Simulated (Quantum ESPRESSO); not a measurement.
# BaC2 under changes of volume

One of the cells (23.530 Å³/atom); the others are scaled copies at fixed shape and fractional positions:

```
CELL_PARAMETERS angstrom
-2.20352 2.20352 3.63449
2.20352 -2.20352 3.63449
2.20352 2.20352 -3.63449
ATOMIC_POSITIONS crystal
Ba 0.00000 0.00000 0.00000
C 0.41299 0.41299 0.00000
C 0.58701 0.58701 0.00000
```

The cell comes from a database or a generator and needn't be the stable form of this composition.

```yaml
Program: Quantum ESPRESSO 7.5
Functional: LDA
Potentials_or_basis: GBRV 1.5 LDA
Cutoff: 612 eV
Density_cutoff: 4898 eV
k_mesh: 9 × 9 × 9
Occupations: fermi-dirac, width 0.05 eV
Spin: no spin polarisation
```

```csv
volume (Å³/atom),energy over the lowest point (meV/atom),pressure (GPa),gap on the mesh (eV)
22.118,0.00,0.2,1.38
22.589,1.30,-1.3,1.44
23.059,6.90,-2.7,1.49
23.530,16.36,-3.9,1.54
24.000,29.28,-5.0,1.58
24.471,45.35,-6.0,1.62
24.942,?,?,?
```

What does the run at 24.942 Å³/atom give?

Energy over the lowest point 64.20 meV/atom; pressure -6.9 GPa; gap on the mesh 1.65 eV.

Worked out: A Birch-Murnaghan fit of order 3 (a polynomial in V^(-2/3)) to the other rows has its minimum at 22.22 Å³/atom with B0 = V·E''(V) = 75 GPa and B' = 4.0 at fixed shape and positions, which overstates the stiffness. It gives 64.23 meV/atom at 24.942 Å³/atom, against the run's 64.20, and -dE/dV = -6.9 GPa, against -6.9. A straight line through the other rows of the gap, of slope 2.36 eV per unit of ln V, extrapolates to 1.67 eV, against the run's 1.65.

Energies are extrapolated to zero smearing.

Caveats: spin-orbit coupling is left out, which moves the levels of the heavy elements; an odd mesh through Γ misses points on the zone boundary, where band edges often lie.

Timing: 7 timed runs behind this (LDA single point; inputs of 3 atoms) took 35 to 40 s of wall time each (median 37 s), on 2 MPI ranks of Intel Xeon Platinum 8259CL (Skylake/Cascade Lake). Launch command: `OMP_NUM_THREADS=1 mpirun -n 2 pw.x -nk 2 -in pw.in > pw.out`. The hosts were shared, so the times are rough.
